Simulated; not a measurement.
HgIBr (Cmc2_1) from a database of computed structures, relaxed with r2SCAN+rVV10. Space group Cmc2_1 (No. 36), orthorhombic; a = 4.553 Å, b = 7.202 Å, c = 13.077 Å in the conventional setting, 35.73 Å³ an atom. Hg is surrounded by 1 Br at 2.50 Å and 1 I at 2.65 Å; I is surrounded by 1 Hg at 2.65 Å; Br is surrounded by 1 Hg at 2.50 Å.

The axes x, y and z are those of this cell:
```
Hg I Br
1.0
     2.27647   -3.60106    0.00000
     2.27647    3.60106    0.00000
     0.00000    0.00000   13.07662
Hg I Br
2 2 2
Direct
  0.84213 0.15787 0.50059
  0.15787 0.84213 0.00059
  0.88905 0.11095 0.13862
  0.11095 0.88905 0.63862
  0.58406 0.41594 0.37278
  0.41594 0.58406 0.87278
```

Unstrained: The PBE gap is indirect, 1.988 eV (Γ–Z (0.74 of the way from Γ) to Γ), below the direct gap of 2.020 eV at Γ. r2SCAN gives an indirect gap of 2.380 eV, from Γ–Z (0.74 of the way from Γ) to Γ; the least direct gap is 2.405 eV at Γ. The HSE06 gap is indirect, 2.965 eV (Γ–Z (0.74 of the way from Γ) to Γ), below the direct gap of 2.986 eV at Γ. Meshes: PBE 6×6×2, r2SCAN 6×6×2, HSE06 4×4×2. Strains are changes of length per length. After each strain the atoms were relaxed again with r2SCAN+rVV10 in this cell and within any symmetry left, so distortions that break it or need a larger cell weren't tested; points keep the names that they have in the unstrained zone. Spin-unpolarised throughout; all numbers are computed.

Problem. Estimate what uniaxial +0.86 % along x, other directions held does to the gap.

Solution. PBE: the gap goes from 1.988 to 2.015 eV (+0.027 eV). r2SCAN: the gap goes from 2.380 to 2.408 eV (+0.028 eV). HSE06: the gap goes from 2.965 to 2.996 eV (+0.031 eV).

Problem. For epitaxial +2.66 % in the xy plane, how far does the free direction move, and what happens to the gap?

Solution. The normal strain at zero normal stress is -2.09 %, 0.78 of the in-plane strain with the sign turned. PBE: the gap goes from 1.988 to 2.101 eV (+0.113 eV); the edges go from Γ–Z (0.74) → Γ to Γ–Z (0.65) → Γ. r2SCAN: the gap goes from 2.380 to 2.491 eV (+0.111 eV); the edges go from Γ–Z (0.74) → Γ to Γ–Z (0.65) → Γ. HSE06: the gap goes from 2.965 to 3.094 eV (+0.129 eV); the edges go from Γ–Z (0.74) → Γ to Γ–Z (0.65) → Γ.

Problem. Apply isotropic +3.62 % on every length. How far does the gap move, against the unstrained cell?

Solution. PBE: the gap goes from 1.988 to 2.212 eV (+0.224 eV); the edges go from Γ–Z (0.74) → Γ to Γ–Z (0.82) → Γ. r2SCAN: the gap goes from 2.380 to 2.603 eV (+0.222 eV); the edges go from Γ–Z (0.74) → Γ to Γ–Z (0.82) → Γ. HSE06: the gap goes from 2.965 to 3.223 eV (+0.258 eV); the edges go from Γ–Z (0.74) → Γ to Γ–Z (0.82) → Γ.

Spin-orbit coupling is left out; in compounds of Pb, Bi, Tl or Hg it can lower a gap by up to about 1 eV, split its edges or invert the bands.

Where an edge lies off the special points, it is a point of the mesh or the k point where a search put PBE's edge or least direct gap, reused for the other functionals, whose own edges may lie a little apart.

The meshes of the hybrids are coarse, so their gaps aren't converged to the digits shown.

Wall-clock times with 6 atoms in the input: PBE single point (4 runs), 8.8 to 10 s each; r2SCAN single point (4 runs), 17 to 22 s each; HSE06 single point (4 runs), 2.9 to 3.4 min each. They ran on 4 threads of Arm Neoverse V1. Launch command: `dft run input.yaml --threads 4 --pin off --max-ram 4608MiB --backend cpu --events-out ev --progress --plain --runs-dir out`. Each time covers all that its run computed. The hosts were shared, and the program was a development build.
